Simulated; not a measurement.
SiO2:

```
CELL_PARAMETERS angstrom
3.97557 2.29530 2.61654
-3.97557 2.29530 2.61654
0.00000 -4.59060 2.61654
ATOMIC_POSITIONS crystal
Si 0.28433 0.50000 0.71567
Si 0.50000 0.71567 0.28433
Si 0.71567 0.28433 0.50000
O 0.33352 0.66648 0.00000
O 0.66648 0.00000 0.33352
O 0.00000 0.33352 0.66648
O 0.69051 0.50000 0.30949
O 0.50000 0.30949 0.69051
O 0.30949 0.69051 0.50000
```

The cell comes from a database or a generator and needn't be the stable form of this composition.

Base run:

```yaml
Program: an electronic-structure code
Functional: r2SCAN
Potentials_or_basis: built-in PAW
Cutoff: "500 eV (not typed: the program's choice for these potentials)"
k_mesh: 5 × 5 × 5
Occupations: fermi-dirac, width 0.05 eV
Spin: no spin polarisation
```

Its results: band gap on the k mesh 6.36 eV, indirect (least direct gap 6.37 eV); pressure 0.0 GPa; largest force 0.097 eV/Å.

Problem. After a change of settings the same cell gave: band gap on the k mesh 5.54 eV, indirect (least direct gap 5.56 eV); pressure -1.5 GPa; largest force 0.145 eV/Å. Which change was it?
A. functional from r2SCAN to PBE; cutoff from 500 eV (not typed: the program's choice for these potentials) to 250 eV
B. functional from r2SCAN to PBE; cutoff from 500 eV (not typed: the program's choice for these potentials) to 420 eV (not typed: the program's choice for these potentials); k mesh from 5 × 5 × 5 to 3 × 3 × 3
C. functional from r2SCAN to LDA; cutoff from 500 eV (not typed: the program's choice for these potentials) to 420 eV (not typed: the program's choice for these potentials)

Solution. C.

r2SCAN gives the wider gap, since meta-GGAs in the generalised Kohn-Sham scheme recover part of the derivative discontinuity.

Caveats: the PAW data sets come from PBE, with cores solved anew for the run's functional, which leaves a small shift of forces and pressure.

Wall times with 9 atoms in the input: PBE single point (2 runs), 0.62 to 0.86 s each; LDA band structure, 11 s; r2SCAN band structure, 13 s. They ran on 4 threads of Intel Xeon Platinum 8375C (Ice Lake). Launch command: `dft run input.yaml --threads 4 --pin off --max-ram 11264MiB --backend cpu --events-out ev --progress --plain --runs-dir out`. This isn't a like-for-like benchmark. The hosts were shared with other jobs. The program was a development build.
